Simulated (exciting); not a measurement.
# TiAu (Pm-3m) in exciting: reference runs

Reference runs on TiAu: the cell as given.

Everything below comes from runs of exciting sodium. Logs are shortened: lines on timing, memory, paths and dates and some standing lists are left out, and cuts for length are marked.

## Step 1: The crystal as given

The structure is cubic, space group Pm-3m (No. 221). Conventional cell: a = 3.254 Å, b = 3.254 Å, c = 3.254 Å, α = 90.00°, β = 90.00°, γ = 90.00°. Au (site symmetry m-3m) has 8 Ti at 2.82 Å as nearest neighbours. Ti (site symmetry m-3m) is surrounded by 8 Au at 2.82 Å.

Measurements of this composition are mostly on another form, of space group No. 51.

## Step 2: Single point, PBEsol

input.xml

```xml
<input>
  <title>TiAu</title>
  <structure speciespath="./" tshift="false">
    <crystal scale="1">
      <basevect>6.149168809532 0.000000000000 0.000000000000</basevect>
      <basevect>0.000000000000 6.149168809532 0.000000000000</basevect>
      <basevect>0.000000000000 0.000000000000 6.149168809532</basevect>
    </crystal>
    <species speciesfile="Au.xml" rmt="2.3">
      <atom coord="0.000000000000 0.000000000000 0.000000000000"/>
    </species>
    <species speciesfile="Ti.xml" rmt="2">
      <atom coord="0.500000000000 0.500000000000 0.500000000000"/>
    </species>
  </structure>
  <groundstate do="fromscratch" ngridk="8 8 8" rgkmax="9" gmaxvr="14" lmaxapw="10" lmaxmat="10" lmaxvr="8" xctype="GGA_PBE_SOL" stype="Fermi Dirac" swidth="0.00183747" nempty="18" ValenceRelativity="iora*" epsengy="1e-05" epspot="1e-05" maxscl="60" tforce="true" outputlevel="normal"/>
</input>
```

Potentials or basis: all-electron LAPW+lo, shipped species files, valence relativity iora*.

Command:

```sh
$ OMP_NUM_THREADS=1 exciting_smp
```

INFO.OUT:

```text
================================================================================
EXCITING SODIUM started
[... 10 lines left out ...]

 Lattice vectors (cartesian) :
      6.1491688095      0.0000000000      0.0000000000
      0.0000000000      6.1491688095      0.0000000000
      0.0000000000      0.0000000000      6.1491688095

 Reciprocal lattice vectors (cartesian) :
      1.0217942460      0.0000000000      0.0000000000
      0.0000000000      1.0217942460      0.0000000000
      0.0000000000      0.0000000000      1.0217942460

 Unit cell volume                           :     232.5140746417
 Brillouin zone volume                      :       1.0668180575

 Species :    1 (Au)
     parameters loaded from                 :    Au.xml
     name                                   :    gold
     nuclear charge                         :     -79.00000000
     electronic charge                      :      79.00000000
     atomic mass                            :  359048.05590000
     muffin-tin radius                      :       2.30000000
     # of radial points in muffin-tin       :     450

     atomic positions (lattice) :
       1 :   0.00000000  0.00000000  0.00000000

 Species :    2 (Ti)
     parameters loaded from                 :    Ti.xml
     name                                   :    titanium
     nuclear charge                         :     -22.00000000
     electronic charge                      :      22.00000000
     atomic mass                            :   87256.20311000
     muffin-tin radius                      :       2.00000000
     # of radial points in muffin-tin       :     350

     atomic positions (lattice) :
       1 :   0.50000000  0.50000000  0.50000000

 Total number of atoms per unit cell        :       2

 Spin treatment                             :    spin-unpolarised

 Number of Bravais lattice symmetries       :      48
 Number of crystal symmetries               :      48

 k-point grid                               :       8    8    8
 Total number of k-points                   :      35
 k-point set is reduced with crystal symmetries

 R^MT_min * |G+k|_max (rgkmax)              :       9.00000000
 Species with R^MT_min                      :       2 (Ti)
 Maximum |G+k| for APW functions            :       4.50000000
 Maximum |G| for potential and density      :      14.00000000

 G-vector grid sizes                        :      30    30    30
 Total number of G-vectors                  :   10827

 Maximum angular momentum used for
     APW functions                          :      10
     computing H and O matrix elements      :      10
     potential and density                  :       8
     inner part of muffin-tin               :       2

 Total nuclear charge                       :    -101.00000000
 Total electronic charge                    :     101.00000000
 Total core charge                          :      58.00000000
 Total valence charge                       :      43.00000000

 Number of empty states                     :      18
 Total number of valence states             :      40

 Maximum Hamiltonian size                   :     407
 Maximum number of plane-waves              :     368
 Total number of local-orbitals             :      39

 Exchange-correlation type                  :      22
     PBEsol, Phys. Rev. Lett. 100, 136406 (2008)
     Generalised gradient approximation (GGA)

 Smearing scheme                            :    Fermi-Dirac
 Smearing width                             :       0.00183747

 Using multisecant Broyden potential mixing
[... 6 lines left out ...]
* Groundstate module started                                                   *
********************************************************************************
 Output level for this task is set to normal

++++++++++++++++++++++++++++++++++++++++++++++++++++++++++++++++++++++++++++++++
[... 5 lines left out ...]
+ SCF iteration number :    1                                                  +
++++++++++++++++++++++++++++++++++++++++++++++++++++++++++++++++++++++++++++++++
 Total energy                               :    -19855.05538629
 _______________________________________________________________
 Fermi energy                               :         0.40821456
 Kinetic energy                             :     22768.41388623
 Coulomb energy                             :    -42222.75517836
 Exchange energy                            :      -394.17929845
 Correlation energy                         :        -6.53479570

 DOS at Fermi energy (states/Ha/cell)       :       111.68030634

 Electron charges :
     core                                   :        58.00000000
     core leakage                           :         0.00156553
     valence                                :        43.00000000
     interstitial                           :         5.24224212
     charge in muffin-tin spheres :
                  atom     1    Au          :        76.13222220
                  atom     2    Ti          :        19.62553568
     total charge in muffin-tins            :        95.75775788
     total charge                           :       101.00000000

++++++++++++++++++++++++++++++++++++++++++++++++++++++++++++++++++++++++++++++++
+ SCF iteration number :    2                                                  +
++++++++++++++++++++++++++++++++++++++++++++++++++++++++++++++++++++++++++++++++
 Total energy                               :    -19897.29020409
 _______________________________________________________________
 Fermi energy                               :         0.41195284
 Kinetic energy                             :     22738.71068019
 Coulomb energy                             :    -42234.70167282
 Exchange energy                            :      -394.75730020
 Correlation energy                         :        -6.54191126

 DOS at Fermi energy (states/Ha/cell)       :        92.64145458

 Electron charges :
     core                                   :        58.00000000
     core leakage                           :         0.00143720
     valence                                :        43.00000000
     interstitial                           :         4.90506761
     charge in muffin-tin spheres :
                  atom     1    Au          :        76.91280475
                  atom     2    Ti          :        19.18212764
     total charge in muffin-tins            :        96.09493239
     total charge                           :       101.00000000
[... 528 lines left out ...]
++++++++++++++++++++++++++++++++++++++++++++++++++++++++++++++++++++++++++++++++
+ SCF iteration number :   21                                                  +
++++++++++++++++++++++++++++++++++++++++++++++++++++++++++++++++++++++++++++++++
 Total energy                               :    -19895.55277093
 _______________________________________________________________
 Fermi energy                               :         0.40206451
 Kinetic energy                             :     22740.28519873
 Coulomb energy                             :    -42234.43767586
 Exchange energy                            :      -394.85906054
 Correlation energy                         :        -6.54123327

 DOS at Fermi energy (states/Ha/cell)       :       113.33920974

 Electron charges :
     core                                   :        58.00000000
     core leakage                           :         0.00142537
     valence                                :        43.00000000
     interstitial                           :         4.74899326
     charge in muffin-tin spheres :
                  atom     1    Au          :        76.81574839
                  atom     2    Ti          :        19.43525835
     total charge in muffin-tins            :        96.25100674
     total charge                           :       101.00000000

 RMS change in effective potential (target) :  0.270832E-07  ( 0.100000E-04)
 Absolute change in total energy   (target) :  0.217695E-05  ( 0.100000E-04)
 Charge distance                   (target) :  0.709426E-09  ( 0.100000E-04)
 Abs. change in max-nonIBS-force   (target) :   0.00000      ( 0.500000E-04)

++++++++++++++++++++++++++++++++++++++++++++++++++++++++++++++++++++++++++++++++
| Convergency criteria checked for the last 2 iterations                       +
| Convergence targets achieved. Performing final SCF iteration                 +
++++++++++++++++++++++++++++++++++++++++++++++++++++++++++++++++++++++++++++++++
 Total energy                               :    -19895.55277530
 _______________________________________________________________
 Fermi energy                               :         0.40206451
 Kinetic energy                             :     22740.28519697
 Coulomb energy                             :    -42234.43767839
 Exchange energy                            :      -394.85906062
 Correlation energy                         :        -6.54123327

 DOS at Fermi energy (states/Ha/cell)       :       113.33919391

 Electron charges :
     core                                   :        58.00000000
     core leakage                           :         0.00142537
     valence                                :        43.00000000
     interstitial                           :         4.74899329
     charge in muffin-tin spheres :
                  atom     1    Au          :        76.81574843
                  atom     2    Ti          :        19.43525828
     total charge in muffin-tins            :        96.25100671
     total charge                           :       101.00000000

++++++++++++++++++++++++++++++++++++++++++++++++++++++++++++++++++++++++++++++++
+ Self-consistent loop stopped                                                 +
++++++++++++++++++++++++++++++++++++++++++++++++++++++++++++++++++++++++++++++++
 STATE.OUT is written

--------------------------------------------------------------------------------
- Writing atomic positions and forces                                          -
--------------------------------------------------------------------------------

 Atomic positions (lattice) :
 atom     1  Au  :     0.00000000    0.00000000    0.00000000
 atom     2  Ti  :     0.50000000    0.50000000    0.50000000

 Total atomic forces including IBS (cartesian) :
 atom     1  Au  :     0.00000000   -0.00000000   -0.00000000
 atom     2  Ti  :    -0.00000000    0.00000000    0.00000000

 Atomic force components including IBS (cartesian) :
 atom     1  Au  :     0.00000000   -0.00000000   -0.00000000   HF force
                 :    -0.00000000    0.00000000   -0.00000000   core correction
                 :    -0.00000000    0.00000000    0.00000000   IBS correction
 atom     2  Ti  :    -0.00000000    0.00000000    0.00000000   HF force
                 :     0.00000000    0.00000000    0.00000000   core correction
                 :     0.00000000   -0.00000000   -0.00000000   IBS correction

********************************************************************************
* Groundstate module stopped                                                   *
********************************************************************************

--------------------------------------------------------------------------------
- CAUTION! Warnings have been written in file WARNING.OUT !                    -
--------------------------------------------------------------------------------
================================================================================
| EXCITING SODIUM stopped                                                      =
================================================================================
```

Wall time 3 min (1 thread of Arm Neoverse V2, shared host); peak memory 0.13 GiB.

Results:

```
Free energy                                       : -541385.6045 eV
Band gap on the k mesh                            : none (metal or under the smearing width)
All electrons inside the program's atomic spheres : Au 76.82; Ti 19.44 (radii Au 2.3, Ti 2.0 bohr)
```

Caveat: the log's total energy holds no entropy term; the free energy is that total less TS from the occupations; the basis of Au and Ba changes in steps between geometries, so energy differences can be off by several meV.
